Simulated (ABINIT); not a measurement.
## TiAs in ABINIT: the effect of functional

TiAs:

```xyz
4
Lattice="3.6802 0.0000 0.0000 -1.8401 3.1871 0.0000 0.0000 0.0000 6.0237" Properties=species:S:1:pos:R:3 pbc="T T T"
As    0.0000    2.1248    1.5059
As    1.8401    1.0624    4.5178
Ti    0.0000    0.0000    0.0000
Ti    0.0000    0.0000    3.0118
```

The cell is a database's computed one.

Alike in all runs:

- Program: ABINIT 10.8.3 (patched build)
- Task: band structure
- Potentials or basis: JTH PAW PBE v2.0
- Cutoff: 490 eV
- k mesh: 8 × 8 × 5
- Occupations: fermi-dirac, width 0.05 eV
- Spin: no spin polarisation

```tsv
functional	pressure (GPa)
LDA	?
PBEsol	-3.3
BLYP	6.8
AM05	-3.6
r2SCAN	-1.1
SCAN	-2.3
```

Problem. What does the run with functional LDA give?

Solution. Pressure -6.4 GPa.

Caveats: the PAW data sets were made with another functional, which shifts forces and pressure a little.

Time and hardware: 6 timed runs behind this (inputs of 4 atoms) needed 3.3 to 9.7 min of wall time each (median 3.4 min), on one thread of Arm Neoverse V2. The hosts were shared with other jobs, which can slow a run.
